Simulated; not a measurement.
**SnF₄: levels along high-symmetry lines**

```
Sn F
1.0
    -2.02500    2.02500    3.96500
     2.02500   -2.02500    3.96500
     2.02500    2.02500   -3.96500
Sn F
1 4
Direct
  0.00000 0.00000 0.00000
  0.23700 0.23700 0.00000
  0.76300 0.76300 0.00000
  0.50000 0.00000 0.50000
  0.00000 0.50000 0.50000
```

Atom numbers follow the list: Sn1, F2, F3, F4, F5.

The cell comes from COD entry 1528582, which wasn't checked; take it as a given geometry.

Spin–orbit coupling is left out, though it moves levels of the heavy atoms by tenths of an eV or more.

The calculation used DFT, PBE, all-electron LAPW, scalar-relativistic.

The runs use a Γ-centred 6×6×8 k mesh, Fermi–Dirac smearing of 0.03 eV, basis error target 1 meV/atom, no spin polarisation; this mesh doesn't keep the crystal's whole symmetry, which leaves small spurious terms.

Points in fractions of the reciprocal vectors of this cell: Γ (0, 0, 0), X (0, 0, 0.5), P (0.25, 0.25, 0.25), N (0, 0.5, 0), M (0.5, 0.5, -0.5), S (0.315, 0.685, -0.315), S0 (-0.315, 0.315, 0.315). The path joins them by straight lines in the order Γ–X–P–N–Γ–M–S–S0–Γ; legs that retrace an earlier one aren't tabulated. Energies are in eV from the top of the valence band.

Task: List the levels at S between -5 and 5 eV.

Result: -2.89, -2.86, -2.49, -2.19, -1.78, -1.39, -1.01, -0.82, -0.49, -0.25.

Task: List the levels at X between -5 and 5 eV.

Result: -3.08, -2.85, -2.60, -2.52, -2.06, -1.81, -1.44, -0.95, -0.62, -0.28, 0.00.

Task: List the levels at S0 between -5 and 5 eV.

Result: -2.89, -2.86, -2.49, -2.19, -1.78, -1.39, -1.01, -0.82, -0.49, -0.25.

Task: What is the band gap?

Result: 3.57 eV, indirect from X (0, 0, 0.5) to Γ.

Kohn–Sham gaps of semilocal functionals usually fall short of measured ones.

Cost: the run behind this (5 atoms in its input) took 34 s (wall time) on 2 threads (processor not recorded). The program was a development build.
